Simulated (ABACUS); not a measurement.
# HgSe (F-43m) in ABACUS: a series of runs

One crystal, HgSe, is run at these levels: PBE; tasks: equation of state.

Everything below comes from runs of ABACUS 3.10.1. Logs are shortened: lines on timing, memory, paths and dates and some standing lists are left out, and cuts for length are marked.

### 1 Starting point

It takes space group F-43m (No. 216, cubic). Conventional cell: a = 6.078 Å, b = 6.078 Å, c = 6.078 Å, α = 90.00°, β = 90.00°, γ = 90.00°. Hg (site symmetry -43m) has 4 Se at 2.63 Å as nearest neighbours. Se (site symmetry -43m) has 4 Hg at 2.63 Å as nearest neighbours.

### 2 Equation of state, PBE, 26.38 Å³/atom (volume scaled by 0.94)

The input, INPUT:

```
INPUT_PARAMETERS
suffix              HgSe
calculation         scf
basis_type          lcao
pseudo_dir          ./
orbital_dir         ./
symmetry            1
dft_functional      pbe
ecutwfc             100
pseudo_rcut         10
nspin               1
nbands              22
ks_solver           genelpa
smearing_method     fd
smearing_sigma      0.00367493
scf_thr             1e-07
scf_nmax            100
mixing_type         broyden
mixing_beta         0.7
cal_force           1
cal_stress          1
out_mul             1
```

The input, STRU:

```
ATOMIC_SPECIES
Hg 200.5920 Hg.upf
Se 78.9710 Se.upf

NUMERICAL_ORBITAL
Hg_confined-atom_7au_3s2p2d1f.orb
Se_confined-atom_7au_2s2p2d.orb

LATTICE_CONSTANT
1.8897261246

LATTICE_VECTORS
0.0000000000 2.9769621844 2.9769621844
2.9769621844 0.0000000000 2.9769621844
2.9769621844 2.9769621844 0.0000000000

ATOMIC_POSITIONS
Direct

Hg
0.0
1
0.0000000000 0.0000000000 0.0000000000 1 1 1

Se
0.0
1
0.7500000000 0.7500000000 0.7500000000 1 1 1
```

The input, KPT:

```
K_POINTS
0
Gamma
8 8 8 0 0 0
```

Potentials or basis: PseudoDojo NC SR 0.4.1 PBE standard, DZP LCAO (the cutoffs set its grid).

Started as:

```console
OMP_NUM_THREADS=1 mpirun -np 4 abacus > log
```

running log:

```text
ABACUS v3.10.1

               Atomic-orbital Based Ab-initio Computation at UStc

 ------------------------------------------------------------------------------------

 READING GENERAL INFORMATION
                           global_out_dir = OUT.HgSe/
                           global_in_card = INPUT
                               pseudo_dir = ./
                              orbital_dir = ./
                                    DSIZE = 4
                                    GSIZE = 1

 READING UNITCELL INFORMATION
                                    ntype = 2
                  lattice constant (Bohr) = 1.88973
              lattice constant (Angstrom) = 1

 READING ATOM TYPE 1
                               atom label = Hg
                      L=0, number of zeta = 3
                      L=1, number of zeta = 2
                      L=2, number of zeta = 2
                      L=3, number of zeta = 1
             number of atom for this type = 1

 READING ATOM TYPE 2
                               atom label = Se
                      L=0, number of zeta = 2
                      L=1, number of zeta = 2
                      L=2, number of zeta = 2
             number of atom for this type = 1

                        TOTAL ATOM NUMBER = 2
DIRECT COORDINATES
    atom                   x                   y                   z     mag                  vx                  vy                  vz
taud_Hg1            0.0000000000        0.0000000000        0.0000000000  0.0000        0.0000000000        0.0000000000        0.0000000000
taud_Se1            0.7500000000        0.7500000000        0.7500000000  0.0000        0.0000000000        0.0000000000        0.0000000000

                          Volume (Bohr^3) = 356.079
                             Volume (A^3) = 52.7654

 Lattice vectors: (Cartesian coordinate: in unit of a_0)
                   +0            +2.97696            +2.97696
             +2.97696                  +0            +2.97696
             +2.97696            +2.97696                  +0
 Reciprocal vectors: (Cartesian coordinate: in unit of 2 pi/a_0)
            -0.167956           +0.167956           +0.167956
            +0.167956           -0.167956           +0.167956
            +0.167956           +0.167956           -0.167956
 The esolver type has been set to : ksdft_lcao

                PAO radial cut off (Bohr) = 10

 Read in pseudopotential file is Hg.upf
                     pseudopotential type = NC
          exchange-correlation functional = PBE
                 nonlocal core correction = 1
                        valence electrons = 20
                                     lmax = 3
                           number of zeta = 4
                     number of projectors = 7
                           L of projector = 0
                           L of projector = 0
                           L of projector = 1
                           L of projector = 1
                           L of projector = 2
                           L of projector = 2
                           L of projector = 3
                PAO radial cut off (Bohr) = 10

 Read in pseudopotential file is Se.upf
                     pseudopotential type = NC
          exchange-correlation functional = PBE
                 nonlocal core correction = 1
                        valence electrons = 16
                                     lmax = 2
                           number of zeta = 3
                     number of projectors = 6
                           L of projector = 0
                           L of projector = 0
                           L of projector = 1
                           L of projector = 1
                           L of projector = 2
                           L of projector = 2
     initial pseudo atomic orbital number = 19

 SETUP THE ELECTRONS NUMBER
            electron number of element Hg = 20
      total electron number of element Hg = 20
            electron number of element Se = 16
      total electron number of element Se = 16
            AUTOSET number of electrons:  = 36
                           occupied bands = 18
                                   NLOCAL = 44
                                   NBANDS = 22
                                   NBANDS = 22
                                   NLOCAL = 44

%%%%%%%%%%%%%%%%%%%%%%%%%%%%%%%%%%%%%%%%%%%%%%%%%%%%%%%%%%%%%%%%%%%%%%%%%%%%%%%%%%%%%%%%%%%%%%%%%%%%%%%%%%
 Warning: the number of valence electrons in pseudopotential > 12 for Hg: [Xe] 4f14 5d10 6s2
 Warning: the number of valence electrons in pseudopotential > 6 for Se: [Ar] 3d10 4s2 4p4
 Pseudopotentials with additional electrons can yield (more) accurate outcomes, but may be less efficient.
 If you're confident that your chosen pseudopotential is appropriate, you can safely ignore this warning.
%%%%%%%%%%%%%%%%%%%%%%%%%%%%%%%%%%%%%%%%%%%%%%%%%%%%%%%%%%%%%%%%%%%%%%%%%%%%%%%%%%%%%%%%%%%%%%%%%%%%%%%%%%

[... 65 lines left out ...]
       5  0.50000000  0.50000000  0.50000000  0.0078       4
       6  0.12500000  0.12500000  0.00000000  0.0117       9
[... 21 lines left out ...]
      28 -0.12500000  0.50000000  0.37500000  0.0234     101
      29  0.50000000  0.25000000 -0.25000000  0.0117     166

                               nkstot now = 29
[... K-POINTS DIRECT COORDINATES: 29 rows ...]

           k-point number in this process = 29
       minimum distributed K point number = 29
[... stars of the k points ...]

[... K-POINTS CARTESIAN COORDINATES: 29 rows ...]

[... K-POINTS DIRECT COORDINATES: 29 rows ...]

 SETUP PLANE WAVES FOR WAVE FUNCTIONS
     energy cutoff for wavefunc (unit:Ry) = 100
              fft grid for wave functions = [ 54, 54, 54 ]
                    number of plane waves = 7583
                         number of sticks = 511

 PARALLEL PW FOR WAVE FUNCTIONS
     PROC   COLUMNS(POT)             PW
        1            127           1896
        2            127           1896
        3            130           1895
        4            127           1896
 --------------- sum -------------------
        4            511           7583

 SET NONLOCAL PSEUDOPOTENTIAL PROJECTORS
 SET NONLOCAL PSEUDOPOTENTIAL PROJECTORS
 max number of nonlocal projetors among all species is 7

 -------------------------------------------
 SELF-CONSISTENT
 -------------------------------------------

 SETUP SEARCHING RADIUS FOR PROGRAM TO SEARCH ADJACENT ATOMS
                  longest orb rcut (Bohr) = 7
   longest nonlocal projector rcut (Bohr) = 1.94
                     search radius (Bohr) = 17.9
              searching radius is (Bohr)) = 17.9
         searching radius unit is (Bohr)) = 1.89
                         PeriodicBoundary = 1
                        Radius(unit:lat0) = 9.46
                                   glayer = [ 4, 4, 4 ]
                             glayer_minus = [ 3, 3, 3 ]

Find the coordinate range of the input atom(unit:lat0).
                                  min_tau = [ -17.9, -17.9, -17.9 ]
                                  max_tau = [ 22.3, 22.3, 22.3 ]
                                BoxNumber = [ 7, 7, 7 ]

 SETUP EXTENDED REAL SPACE GRID FOR GRID INTEGRATION
                          real space grid = [ 54, 54, 54 ]
                 big cell numbers in grid = [ 27, 27, 27 ]
             meshcell numbers in big cell = [ 2, 2, 2 ]
                        extended fft grid = [ 30, 30, 30 ]
                dimension of extened grid = [ 88, 88, 88 ]
                            UnitCellTotal = 125
              Atom number in sub-FFT-grid = 2
    Local orbitals number in sub-FFT-grid = 44
                                ParaV.nnr = 20302
                                 init_chg = atomic

 LCAO ALGORITHM --------------- ION=   1  ELEC=   1--------------------------------

 Density error is 0.0280143980978
----------------------------------------------------------
     Energy           Rydberg                 eV
----------------------------------------------------------
 E_KohnSham     -575.6919219221      -7832.6904307124
 E_Harris       -576.5193747277      -7843.9485036943
 E_Fermi        0.7400159848         10.0684340047
----------------------------------------------------------
[... 80 lines left out ...]
 Density error is 1.31380806853e-08
----------------------------------------------------------
     Energy           Rydberg                 eV
----------------------------------------------------------
 E_KohnSham     -575.7126916395      -7832.9730172143
 E_KS(sigma->0) -575.7126715320      -7832.9727436375
 E_Harris       -575.7126923273      -7832.9730265727
 E_band         -61.0868295905       -831.1289551851
 E_one_elec     -331.6584651277      -4512.4449156715
 E_Hartree      172.6263635240       2348.7021689455
 E_xc           -103.7466852941      -1411.5460686132
 E_Ewald        -312.9338645266      -4257.6836547216
 E_entropy(-TS) -0.0000402150        -0.0005471535
 E_descf        0.0000000000         0.0000000000
 E_exx          0.0000000000         0.0000000000
 E_Fermi        0.7572090953         10.3023582737
----------------------------------------------------------

 charge density convergence is achieved
 final etot is -7832.9730172 eV
 EFERMI = 10.302358274 eV

 STATE ENERGY(eV) AND OCCUPATIONS    NSPIN == 1
 1/29 kpoint (Cartesian) = 0.0000 0.0000 0.0000 (1500 pws)
       1       -104.651     0.00390625
       2       -53.0026     0.00390625
       3       -53.0026     0.00390625
       4       -53.0026     0.00390625
       5       -37.5039     0.00390625
       6       -37.5039     0.00390625
[... 134 lines left out ...]
      21        16.3645    5.18568e-55
      22        16.3645    5.18568e-55

[... levels at 23 further k points ...]

 correction force for each atom along direction 1 is 0.0317502
 correction force for each atom along direction 2 is 0.0238234
 correction force for each atom along direction 3 is 0.0151874
------------------------------------------------------------------------------------------
 TOTAL-FORCE (eV/Angstrom)
------------------------------------------------------------------------------------------
                       Hg1         0.0000000000         0.0000000000         0.0000000000
                       Se1         0.0000000000         0.0000000000         0.0000000000
------------------------------------------------------------------------------------------

----------------------------------------------------------------
 TOTAL-STRESS (KBAR)
----------------------------------------------------------------
       102.8402590682         0.0000000000         0.0000000000
         0.0000000000       102.8402590682        -0.0000000000
        -0.0000000000         0.0000000000       102.8402590682
----------------------------------------------------------------
 TOTAL-PRESSURE: 102.840259 KBAR

 --------------------------------------------
 !FINAL_ETOT_IS -7832.9730172143172240 eV
 --------------------------------------------
```

Wall time 5.5 s (4 MPI ranks of AMD EPYC 7B13 (Zen 3), shared host); peak memory 0.44 GiB.

What came out:

```yaml
Free_energy: -7832.9730 eV
Pressure: 10.3 GPa
Band_gap_on_the_k_mesh: none (metal or under the smearing width)
Mulliken_charges: Hg +0.35; Se -0.35 e
```

Caveat: the atomic orbitals were generated for these runs and aren't a published set; Mulliken charges move with the basis; the basis of atomic orbitals isn't converged, which shifts pressures, moduli and gaps.

### 3 Equation of state, PBE, 26.94 Å³/atom (volume scaled by 0.96)

INPUT is that of step 2.

Edit STRU of step 2 so:

```diff
@@ -12,5 +12,5 @@
 LATTICE_VECTORS
-0.0000000000 2.9769621844 2.9769621844
-2.9769621844 0.0000000000 2.9769621844
-2.9769621844 2.9769621844 0.0000000000
+0.0000000000 2.9979273976 2.9979273976
+2.9979273976 0.0000000000 2.9979273976
+2.9979273976 2.9979273976 0.0000000000
```

KPT is that of step 2.

Potentials or basis: PseudoDojo NC SR 0.4.1 PBE standard, DZP LCAO (the cutoffs set its grid).

Started as:

```console
OMP_NUM_THREADS=1 mpirun -np 4 abacus > log
```

Run time: 5.3 s. Hardware: 4 MPI ranks of AMD EPYC 7B13 (Zen 3), shared host; peak memory 0.44 GiB.

It converged, with:

```
Free energy            : -7833.0387 eV
Pressure               : 8.5 GPa
Band gap on the k mesh : none (metal or under the smearing width)
Mulliken charges       : Hg +0.36; Se -0.36 e
```

Caveat: the atomic orbitals were generated for these runs and aren't a published set; Mulliken charges move with the basis; the basis of atomic orbitals isn't converged, which shifts pressures, moduli and gaps.

### 4 Equation of state, PBE, 27.51 Å³/atom (volume scaled by 0.98)

INPUT is that of step 3.

Edit STRU of step 3 so:

```diff
@@ -12,5 +12,5 @@
 LATTICE_VECTORS
-0.0000000000 2.9979273976 2.9979273976
-2.9979273976 0.0000000000 2.9979273976
-2.9979273976 2.9979273976 0.0000000000
+0.0000000000 3.0186034123 3.0186034123
+3.0186034123 0.0000000000 3.0186034123
+3.0186034123 3.0186034123 0.0000000000
```

KPT is that of step 3.

Started as:

```console
OMP_NUM_THREADS=1 mpirun -np 4 abacus > log
```

It took 5.3 s on 4 MPI ranks of AMD EPYC 7B13 (Zen 3), shared host; peak memory 0.44 GiB.

Results (log left out):

* Free energy: -7833.0921 eV
* Pressure: 6.8 GPa
* Band gap on the k mesh: none (metal or under the smearing width)
* Mulliken charges: Hg +0.37; Se -0.37 e

Caveat: the atomic orbitals were generated for these runs and aren't a published set; Mulliken charges move with the basis; the basis of atomic orbitals isn't converged, which shifts pressures, moduli and gaps.

### 5 Equation of state, PBE, 28.07 Å³/atom

INPUT is that of step 4.

Edit STRU of step 4 so:

```diff
@@ -12,5 +12,5 @@
 LATTICE_VECTORS
-0.0000000000 3.0186034123 3.0186034123
-3.0186034123 0.0000000000 3.0186034123
-3.0186034123 3.0186034123 0.0000000000
+0.0000000000 3.0390000000 3.0390000000
+3.0390000000 0.0000000000 3.0390000000
+3.0390000000 3.0390000000 0.0000000000
```

KPT is that of step 4.

Started as:

```console
OMP_NUM_THREADS=1 mpirun -np 4 abacus > log
```

It took 5.2 s on 4 MPI ranks of AMD EPYC 7B13 (Zen 3), shared host; peak memory 0.44 GiB.

Results (log left out):

* Free energy: -7833.1347 eV
* Pressure: 5.4 GPa
* Band gap on the k mesh: none (metal or under the smearing width)
* Mulliken charges: Hg +0.38; Se -0.38 e

Caveat: the atomic orbitals were generated for these runs and aren't a published set; Mulliken charges move with the basis; the basis of atomic orbitals isn't converged, which shifts pressures, moduli and gaps.

### 6 Equation of state, PBE, 28.63 Å³/atom (volume scaled by 1.02)

INPUT is that of step 5.

Edit STRU of step 5 so:

```diff
@@ -12,5 +12,5 @@
 LATTICE_VECTORS
-0.0000000000 3.0390000000 3.0390000000
-3.0390000000 0.0000000000 3.0390000000
-3.0390000000 3.0390000000 0.0000000000
+0.0000000000 3.0591264144 3.0591264144
+3.0591264144 0.0000000000 3.0591264144
+3.0591264144 3.0591264144 0.0000000000
```

KPT is that of step 5.

Potentials or basis: PseudoDojo NC SR 0.4.1 PBE standard, DZP LCAO (the cutoffs set its grid).

Started as:

```console
OMP_NUM_THREADS=1 mpirun -np 4 abacus > log
```

Wall time 4.9 s (4 MPI ranks of AMD EPYC 7B13 (Zen 3), shared host); peak memory 0.44 GiB.

Results (log left out):

```
Free energy            : -7833.1675 eV
Pressure               : 4.0 GPa
Band gap on the k mesh : none (metal or under the smearing width)
Mulliken charges       : Hg +0.39; Se -0.39 e
```

Caveat: the atomic orbitals were generated for these runs and aren't a published set; Mulliken charges move with the basis; the basis of atomic orbitals isn't converged, which shifts pressures, moduli and gaps.

### 7 Equation of state, PBE, 29.19 Å³/atom (volume scaled by 1.04)

INPUT is that of step 6.

Edit STRU of step 6 so:

```diff
@@ -12,5 +12,5 @@
 LATTICE_VECTORS
-0.0000000000 3.0591264144 3.0591264144
-3.0591264144 0.0000000000 3.0591264144
-3.0591264144 3.0591264144 0.0000000000
+0.0000000000 3.0789914282 3.0789914282
+3.0789914282 0.0000000000 3.0789914282
+3.0789914282 3.0789914282 0.0000000000
```

KPT is that of step 6.

Started as:

```console
OMP_NUM_THREADS=1 mpirun -np 4 abacus > log
```

It took 4.9 s on 4 MPI ranks of AMD EPYC 7B13 (Zen 3), shared host; peak memory 0.44 GiB.

Results (log left out):

* Free energy: -7833.1917 eV
* Pressure: 2.9 GPa
* Band gap on the k mesh: none (metal or under the smearing width)
* Mulliken charges: Hg +0.40; Se -0.40 e

Caveat: the atomic orbitals were generated for these runs and aren't a published set; Mulliken charges move with the basis; the basis of atomic orbitals isn't converged, which shifts pressures, moduli and gaps.

### 8 Equation of state, PBE, 29.75 Å³/atom (volume scaled by 1.06)

INPUT is that of step 7.

Edit STRU of step 7 so:

```diff
@@ -12,5 +12,5 @@
 LATTICE_VECTORS
-0.0000000000 3.0789914282 3.0789914282
-3.0789914282 0.0000000000 3.0789914282
-3.0789914282 3.0789914282 0.0000000000
+0.0000000000 3.0986033673 3.0986033673
+3.0986033673 0.0000000000 3.0986033673
+3.0986033673 3.0986033673 0.0000000000
```

KPT is that of step 7.

Started as:

```console
OMP_NUM_THREADS=1 mpirun -np 4 abacus > log
```

Wall time 4.7 s (4 MPI ranks of AMD EPYC 7B13 (Zen 3), shared host); peak memory 0.44 GiB.

Results (log left out):

| Quantity | Value |
| --- | --- |
| Free energy | -7833.2080 eV |
| Pressure | 1.8 GPa |
| Band gap on the k mesh | none (metal or under the smearing width) |
| Mulliken charges | Hg +0.41; Se -0.41 e |

Caveat: the atomic orbitals were generated for these runs and aren't a published set; Mulliken charges move with the basis; the basis of atomic orbitals isn't converged, which shifts pressures, moduli and gaps.

### 9 Equation of state, PBE

Potentials or basis: PseudoDojo NC SR 0.4.1 PBE standard, DZP LCAO (the cutoffs set its grid).

No new run: the results of the series are fitted here.

What came out:

```yaml
Equilibrium_volume: "30.89 Å³/atom (rough: see the caveat)"
Bulk_modulus: 44 GPa (rough)
```

Energy against volume, from the lowest point:
| volume (Å³/atom) | energy (meV/atom) |
| --- | --- |
| 26.383 | 117.48 |
| 26.944 | 84.64 |
| 27.505 | 57.94 |
| 28.067 | 36.62 |
| 28.628 | 20.24 |
| 29.189 | 8.14 |
| 29.751 | 0.00 |

Caveat: the atomic orbitals were generated for these runs and aren't a published set; the minimum lies near or beyond the end of the volumes run; the basis of atomic orbitals isn't converged, which shifts pressures, moduli and gaps.
